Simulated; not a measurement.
**SrTiO$_{3}$ (Pm-3m) under several functionals**

**Measured values to compare with.**

From “Glass-like thermal conductivity in SrTiO3 thermoelectrics induced by A-site vacancies”, 2014, arxiv:1411.0410, for a ceramic of SrTiO3 at 300 K: lattice constant a 3.9052 ± 0.0001 Å.

Plane-wave DFT with scalar-relativistic PAW potentials. The same structure was relaxed (cell and atoms, symmetry kept) in separate runs at each level; U_eff on d shells: Ti 4 eV. No spin polarisation.

```csv
level,cutoff (eV),k mesh,V (Å³/atom),a (Å),gap (eV),B0 (GPa)
r2SCAN,500,8×8×8,11.926,3.907,2.26,189
PBE+D3(BJ),420,8×8×8,11.954,3.910,1.88,–
PBE,420,8×8×8,12.199,3.936,1.84,170
PBE+U,420,8×8×8,12.299,3.947,2.30,168
```

Q: Where does PBEsol (420 eV, k mesh 8×8×8) fall?

A: V (Å³/atom) 11.783, a (Å) 3.891, gap (eV) 1.85, B0 (GPa) 186. Its volume is the smallest of the set. The usual order of volumes, PBEsol < PBE, holds here (11.783, 12.199 Å³/atom). As a rule PBEsol, built on the gradient expansion of slowly varying densities, lies between LDA and PBE; PBE's stronger gradient term for exchange weakens bonds. Adding D3 to PBE changes the volume by -2.0 %; the term is attractive, so it pulls cells in. In ionic crystals its C6 for cations, set by coordination number and not by charge, is often too large, so it can pull in too far. The Hubbard U changes PBE's volume by 0.8 %; as a rule localising d electrons weakens their share of the bonding and swells the cell. r2SCAN lies 2.2 % under PBE in volume. B0 goes from 186.4 to 168.1 GPa as the volume grows by 4.4 %; on one curve with B' = 4.4 the volume alone, B ∝ V^(−B'), would give 154.5 GPa, and the rest of the difference is the functional's own stiffness. Each gap belongs to its own cell, so it mixes the functional's effect with that of the volume; gaps are the least found on the k mesh or on a band path.

For PBE: A measured lattice constant a of SrTiO3 is 3.9052 Å (300 K; ceramic; “Glass-like thermal conductivity in SrTiO3 thermoelectrics induced by A-site vacancies”, 2014, arxiv:1411.0410); the calculated 3.936 Å misses it by +0.8 %. 2 values of this kind are on record (3.9036 to 3.9052 Å); this one was drawn at random, those with a stated uncertainty first. The calculations are for 0 K without zero-point motion.

Symmetry holds off the tilts and polar distortions that many cubic perovskites undergo.

Time and hardware: 27 of the runs behind this (inputs of 5 atoms) needed 0.85 to 33 s of wall time each (median 1.9 s), on 1 to 2 threads of various AMD EPYC, Arm Neoverse and Intel Xeon processors. Of these: PBE single point (7 runs), 0.85 to 1.3 s each on 2 threads; PBEsol single point (4 runs), 1.7 to 1.9 s each on 2 threads; r2SCAN cell relaxation, 3.9 s on 2 threads; PBE cell relaxation, 6.5 s on 2 threads; PBE+D3(BJ) cell relaxation, 8.7 s on 2 threads; PBE+U cell relaxation, 33 s on one thread. Launch command of the longest: `dft run input.yaml --threads 1 --pin off --max-ram 2560MiB --backend cpu --events-out ev --progress --plain --runs-dir out`. This isn't a like-for-like benchmark. The hosts were shared, and the program was a development build.
